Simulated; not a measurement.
**Relativistic treatment of GaNi**

```xyz
2
Lattice="2.8860 0.0000 0.0000 0.0000 2.8860 0.0000 0.0000 0.0000 2.8860" Properties=species:S:1:pos:R:3 pbc="T T T"
Ga    0.0000    0.0000    0.0000
Ni    1.4430    1.4430    1.4430
```

Atoms are numbered in the order listed.

The cell comes from COD entry 1523760, which wasn't checked; take it as a given geometry.

One fixed cell is solved with PBE by PAW with the default files under different relativistic treatments. Pressure is positive in compression.

Numerical set-up: a Γ-centred 14×14×14 k mesh, Fermi–Dirac smearing of 0.08 eV, cutoff 420 eV, spin-polarised from start moments Ni2 1.5 μB (the moments died away, and the run ended non-magnetic).

```tsv
setting	P (GPa)	lowest level at Γ above −25 eV, from the valence-band top or, without a gap, the Fermi level (eV)
scalar-relativistic	5.55	?
with spin–orbit coupling	5.56	?
```

Question: Give the missing entry: row "with spin–orbit coupling", column "lowest level at Γ above −25 eV, from the valence-band top or, without a gap, the Fermi level (eV)".

Answer: -15.43.

Question: Fill in "lowest level at Γ above −25 eV, from the valence-band top or, without a gap, the Fermi level (eV)" for the row "scalar-relativistic".

Answer: -15.30.

Run times: of two timed runs behind this (inputs of 2 atoms), the shorter needed 22 s of wall time and the longer 2.8 min, on one thread of Arm Neoverse V1 (where recorded). Launch command: `dft run input.yaml --threads 1 --pin off --max-ram 3072MiB --backend cpu --events-out ev --progress --plain --runs-dir out`. Some hosts were shared, so the times are rough. The program was a development build.
